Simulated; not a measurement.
**Li2S with an Li vacancy — gradients around a point defect**

Defect: an Li vacancy, cell charge -1, 23 atoms; a supercell of Li2S (antifluorite type, Fm-3m) built from a structure deposited in the COD (the entry's cell lengths or inner coordinates differ somewhat from later room-temperature determinations), with all atoms left at the host's positions.

Space group F-43m (No. 216); a = 11.3780 Å.

```csv
site,Wyckoff,site symmetry,x,y,z
Li1,24g,2.mm,0.7500,0.0000,0.7500
Li7,4b,-43m,0.0000,0.5000,0.0000
Li8,4d,-43m,0.7500,0.7500,0.7500
Li9,24f,2.mm,0.0000,0.7500,0.0000
Li15,4c,-43m,0.2500,0.2500,0.2500
S16,16e,.3m,0.3750,0.1250,0.3750
S19,16e,.3m,0.8750,0.8750,0.6250
```

One atom of each set is listed; the run and its k-mesh use a cell of 23 atoms with edges of 8.05, 8.05, 8.05 Å.

The vacancy sits at fractional position (0.5000, 0.0000, 0.5000).

All values are calculated (DFT, PBE, plane waves and PAW, scalar-relativistic, 420 eV cutoff, Γ-centred 3×3×3 k-points, Fermi–Dirac smearing 0.01 eV, cell charge -1), not measured.

Conventions: |V_zz| ≥ |V_yy| ≥ |V_xx|, η = (V_xx − V_yy)/V_zz, C_Q = eQV_zz/h.

Moments used: Q(33S) = -69.40 mb; Q(7Li) = -40.10 mb.

(1) What gradients do the nuclei at and around the defect feel?

Answers

(1) The run is not spin-polarised.

```tsv
site	atoms alike	distance (Å)	to the next image (Å)	V_zz (10²¹ V/m²)	η	C_Q (MHz)
S16	4	2.46	6.20	-3.13	0.00	5.25
Li9	6	2.84	6.36	0.043	0.08	-0.042
Li1	6	4.02	4.02	0.041	0.44	-0.040
S19	4	4.72	4.72	0.79	0.00	-1.33
Li8	1	4.93	4.93	0.00	–	0
Li15	1	4.93	4.93	0.00	–	0
Li7	1	5.69	5.69	0.00	–	0
```

In the pure host every site is cubic and has no gradient, so all of these come from the defect and its images; values under about 0.05 can also be numerical noise.

The defect repeats with the cell of 23 atoms, so it feels its images. Li1, S19, Li8, Li15 and Li7 lie about as near to a second image as to the first, so V_zz and η there (zeros too) aren't those beside a lone defect. A uniform background compensates the cell's charge. The neighbours have not yet relaxed around the defect (largest force 0.46 eV/Å), and relaxing can change the values around it severalfold.

The run behind this (23 atoms in its input) took 13 s of wall time on one thread of Arm Neoverse V2. Command: `dft run input.yaml --threads 1 --pin off --max-ram 2560MiB --backend cpu --events-out ev --progress --plain --runs-dir out`. The machine was shared with other jobs. The program was a development build.
